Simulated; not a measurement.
The system is MgTe.

```
CELL_PARAMETERS angstrom
0.00000 2.97240 2.97240
2.97240 0.00000 2.97240
2.97240 2.97240 0.00000
ATOMIC_POSITIONS crystal
Te 0.50000 0.50000 0.50000
Mg 0.00000 0.00000 0.00000
```

The cell comes from a database or a generator and needn't be the stable form of this composition.

| Item | Value |
| --- | --- |
| Program | unnamed code |
| Task | relaxation of cell and atoms |
| Functional | RPBE |
| Dispersion | D4 |
| Potentials or basis | built-in PAW |
| Cutoff | 420 eV (not typed: the program's choice for these potentials) |
| k mesh | 8 × 8 × 8 |
| Occupations | fermi-dirac, width 0.05 eV |
| Spin | no spin polarisation |

At the start: volume 26.26 Å³/atom.

How do energy, volume and symmetry change on relaxing?

It ends after 5 steps and the volume is 25.14 Å³/atom (-4.3 %); space group Fm-3m (No. 225, to 0.05 Å).

The path:
```tsv
step	energy change (eV)	largest force (eV/Å)	volume (Å³)
1	0.0000	0.0000	52.52
2	-0.0137	0.0000	49.50
3	-0.0157	0.0000	50.34
4	-0.0157	0.0000	50.29
5	-0.0155	0.0000	50.29
```

Final structure:
```cif
data_structure
_symmetry_space_group_name_H-M 'P 1'
_symmetry_Int_Tables_number 1
_cell_length_a 4.1430
_cell_length_b 4.1430
_cell_length_c 4.1430
_cell_angle_alpha 60.000
_cell_angle_beta 60.000
_cell_angle_gamma 60.000
_cell_volume 50.29
loop_
_atom_site_label
_atom_site_type_symbol
_atom_site_fract_x
_atom_site_fract_y
_atom_site_fract_z
_atom_site_occupancy
Te1 Te 0.50000 0.50000 0.50000 1
Mg1 Mg 0.00000 0.00000 0.00000 1
```

Caveat: the plane-wave basis is chosen anew once the cell has moved, so the energies of steps on either side of that aren't comparable; the PAW data sets come from PBE, with cores solved anew for the run's functional, which leaves a small shift of forces and pressure.

Time and hardware: the RPBE+D4 cell relaxation behind this (2 atoms in its input) needed 2.9 s (wall time) on 2 threads of Intel Xeon 6975P-C (Granite Rapids), with a peak memory of 0.4 GiB. The command was `dft run input.yaml --threads 2 --pin off --max-ram 5632MiB --backend cpu --events-out ev --progress --plain --runs-dir out`. The host was shared, so the time is rough. The program was a development build.
